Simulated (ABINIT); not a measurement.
# AlAs: equation of state with BLYP

The system is AlAs.

```
As Al
1.0
     0.00000    2.83040    2.83040
     2.83040    0.00000    2.83040
     2.83040    2.83040    0.00000
As Al
1 1
Direct
  0.75000 0.75000 0.75000
  0.00000 0.00000 0.00000
```

```
Program                                         : ABINIT 10.8.3 (patched build)
Task                                            : equation of state
Functional                                      : BLYP
Potentials or basis                             : JTH PAW PBE v2.0 sp
Cutoff                                          : 544 eV
k mesh                                          : 8 × 8 × 8
Occupations                                     : fermi-dirac, width 0.05 eV
Spin                                            : no spin polarisation
Fine-grid cutoff                                : 1088.46 eV
Exchange and correlation inside the PAW spheres : full angular mesh (pawxcdev 0, this build's default; the released program takes 1)
```

```yaml
Equilibrium_volume: "24.40 Å³/atom (rough: see the caveat)"
Bulk_modulus: 60 GPa (rough)
```

Energy against volume, from the lowest point:
```tsv
volume (Å³/atom)	energy (meV/atom)
21.314	91.99
21.768	64.16
22.221	42.03
22.675	25.02
23.128	12.61
23.582	4.42
24.035	0.00
```

It took 61 s on 1 thread of Arm Neoverse V1, with other jobs on the host, peak memory 0.13 GiB.

Caveat: pressures at fixed basis lie under the slope of the energies; the minimum lies near or beyond the end of the volumes run; the PAW data sets were made with another functional, which shifts forces and pressure a little; this set keeps more shells in the core, which shifts pressures and gaps.
